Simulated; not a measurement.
Wanted: the native input for a run.

| Item | Value |
| --- | --- |
| Task | single point |
| Functional | PBE |
| Potentials or basis | built-in PAW |
| Cutoff | 420 eV (not typed: the program's choice for these potentials) |
| k mesh | 7 × 7 × 7 |
| Occupations | gaussian, width 0.016 eV |
| Spin | no spin polarisation |

The system is In2Au.

```
CELL_PARAMETERS angstrom
0.00000 3.25100 3.25100
3.25100 0.00000 3.25100
3.25100 3.25100 0.00000
ATOMIC_POSITIONS crystal
Au 0.00000 0.00000 0.00000
In 0.75000 0.75000 0.75000
In 0.25000 0.25000 0.25000
```

The input as run:

input.yaml

```yaml
crystal:
  lattice:
    - [0.0, 3.251, 3.251]
    - [3.251, 0.0, 3.251]
    - [3.251, 3.251, 0.0]
  atoms:
    - { symbol: Au, position: [0.0, 0.0, 0.0] }
    - { symbol: In, position: [0.75, 0.75, 0.75] }
    - { symbol: In, position: [0.25, 0.25, 0.25] }
hamiltonian:
  xc: pbe
  pseudopotentials: { kind: paw }
kpoints:
  mp_grid: { grid: [7, 7, 7] }
scf:
  occupations: { method: gaussian, width: 0.016 }
output:
  forces: true
  stress: true
  eigenvalues: true
```

Potentials or basis: built-in PAW.

Command:

```bash
$ dft run input.yaml --threads 2 --pin off --max-ram 5632MiB --backend cpu --events-out ev --progress --plain --runs-dir out
```

It gave:

```yaml
Pressure: 5.6 GPa
Band_gap_on_the_k_mesh: none (metal or under the smearing width)
```

It took 0.99 s on 2 threads of Intel(R) Xeon(R) Platinum 8488C (Sapphire Rapids), with other jobs on the host, peak memory 0.42 GiB.
